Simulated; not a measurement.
Lu: the effect of functional

The system is Lu.

```
CELL_PARAMETERS angstrom
3.50310 0.00000 0.00000
-1.75155 3.03377 0.00000
0.00000 0.00000 5.55090
ATOMIC_POSITIONS crystal
Lu 0.66667 0.33333 0.75000
Lu 0.33333 0.66667 0.25000
```

Alike in all runs:

```yaml
Program: an electronic-structure code
Task: band structure
Potentials_or_basis: all-electron LAPW, scalar-relativistic
Cutoff: 173 eV (chosen from the basis error)
Basis_error_allowed: 0.001 eV/atom
k_mesh: 9 × 9 × 5
Occupations: fermi-dirac, width 0.05 eV
Spin: no spin polarisation
```

```tsv
functional	pressure (GPa)
PBEsol	?
LDA	-5.6
r2SCAN	-0.6
PBE	-0.5
```

Problem. What does the run with functional PBEsol give?

Solution. Pressure -3.0 GPa.

Cost: 4 timed runs behind this (inputs of 2 atoms) needed 17 to 20 s of wall time each, on one thread of Arm Neoverse V2. The hosts were shared, so the times are rough. The program was a development build.
